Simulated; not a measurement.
**InGaAs$_{2}$ (P-4m2), generalised stacking fault**

Level of theory: DFT PBEsol, scalar-relativistic, plane waves, PAW. The runs took a 420 eV cutoff, a Γ-centred 11×11×4 mesh and Gaussian smearing (0.15 eV). No spin polarisation. Energies are free energies at this smearing, counted from the undisturbed cell; pressure is positive in compression.

The starting cell (as given, not relaxed at this level; it stands at -2.7 GPa, and it needn't be the usual structure):

```xyz
8
Lattice="-4.2250 0.0000 0.0000 0.0000 -4.2250 0.0000 0.0000 0.0000 11.9243" Properties=species:S:1:pos:R:3 pbc="T T T"
In    0.0000    0.0000   11.1242
In    0.0000    0.0000    5.1620
Ga   -2.1125   -2.1125    8.1431
Ga   -2.1125   -2.1125    2.1810
As   -2.1125    0.0000    0.8006
As   -2.1125    0.0000    6.7627
As    0.0000   -2.1125    9.5235
As    0.0000   -2.1125    3.5613
```

The cut lies on the cell's a–b face, a (0 0 1) plane (indices in the standard cell, whose axes needn't be the Cartesian ones shown) of area 17.85 Å², between layers 1.60 Å apart. Vector c is tilted by f times 0·a + 1·b (length 4.225 Å) with the atoms' Cartesian places fixed: one unrelaxed fault a cell. The cell is metallic on the mesh throughout.

f, γ (mJ/m²) and a bar:
```
   0.0000          0
   0.1000         86 ##
   0.2000        363 #######
   0.3000        825 #################
   0.4000       1294 ##########################
   0.5000       1480 ##############################
```

By symmetry 0.6000 repeats 0.4000, 0.8000 repeats 0.2000, 0.7000 repeats 0.3000, 0.9000 repeats 0.1000 in energy, with the opposite slope along the path.

Cost: 6 runs of about 20 core-minutes in all, on Arm Neoverse V1 (shared hosts).